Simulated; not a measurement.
Relaxed bulk Li3Hg, space group Fm-3m (No. 225):

```
CELL_PARAMETERS angstrom
0.00000 3.27142 3.27142
3.27142 0.00000 3.27142
3.27142 3.27142 0.00000
ATOMIC_POSITIONS crystal
Li 0.25000 0.25000 0.25000
Li 0.75000 0.75000 0.75000
Li 0.50000 0.50000 0.50000
Hg 0.00000 0.00000 0.00000
```

Miller indices refer to the conventional cell of Fm-3m (No. 225), a = 6.543 Å, b = 6.543 Å, c = 6.543 Å, α = 90.00°, β = 90.00°, γ = 90.00°.

Consider the (100) slab of 8 planes, 11.4 Å thick with 15 Å of vacuum as cut; outer planes LiHg (top) and Li (bottom), all atoms relaxed.

Theory: DFT PBE, scalar-relativistic, plane waves, PAW. Plane waves to 420 eV, a k mesh through Γ of 8×8×1 on the computed 16-atom cell and Gaussian smearing (0.10 eV); no spin polarisation. A dipole correction removes the field between periodic images along c.

The slab's inner planes relax by over 3 % too, so it holds no bulk-like region.

**Question.** Estimate the surface energy (mean of both faces).

**Answer.** 0.58 J/m².

**Question.** Give the work function.

**Answer.** 3.23 eV (top), 3.01 eV (bottom).

**Question.** Estimate the dipole of the slab along +c, per cell.

**Answer.** -0.0256 e·Å.

**Question.** The top two planes lie 1.636 Å apart in the bulk. How does relaxation change this?

**Answer.** The spacing becomes 1.748 Å (+6.9 %), and the top plane rumples by 0.395 Å.

With no bulk-like middle, the error of these values can't be bounded. Other terminations of this plane can be more stable.

Spin-orbit coupling is left out, which matters for the bands of heavy elements.

γ = (E_slab − N·E_bulk)/2A = 1.557 eV / (2 × 21.40 Å²) = 36.4 meV/Å² = 0.58 J/m², with N = 16 atoms. The top plane, flat in the bulk, buckles with Li 0.40 Å above Hg. The faces differ by 0.22 eV because the slab carries a dipole: a dipole layer of p per area A shifts the vacuum level by e·p/(ε0·A) = 180.95 V·Å × 0.0256 e·Å / 21.40 Å² = 0.22 eV.

The LiHg face has the higher work function, although both values lie much closer to that of elemental lithium than to that of mercury. Mercury is the more electronegative partner and draws charge from lithium, so a termination containing Hg puts negative charge further out than one of Li alone, which raises the barrier for electrons. The rumpling works against this: Li standing above Hg adds a dipole with its positive end outward, so the difference between the faces probably survives in spite of the relaxation, not because of it.

The direction of the buckling fits the same charge transfer. The plane beneath holds only Li, which attracts the electron-rich Hg and repels the Li of the top layer. The widened first spacing therefore probably reflects lithium moving outward more than a general loosening of the surface, with Hg remaining bound to the layer below. The surface energy, being a mean over two chemically different faces, does not show which of them costs less to form.

Wall times, where recorded: PBE cell relaxation (4 atoms), 4.3 s; PBE single point (2 runs, 4 to 16 atoms), 3.3 to 23 s each; PBE relaxation (16 atoms), 95 s. They ran on 4 threads of Arm Neoverse V1. Launch command: `dft run input.yaml --threads 4 --pin off --max-ram 7168MiB --backend cpu --events-out ev --progress --plain --runs-dir out`. The times give a sense of scale, and aren't a controlled comparison. The hosts were shared with other jobs. The program was a development build.
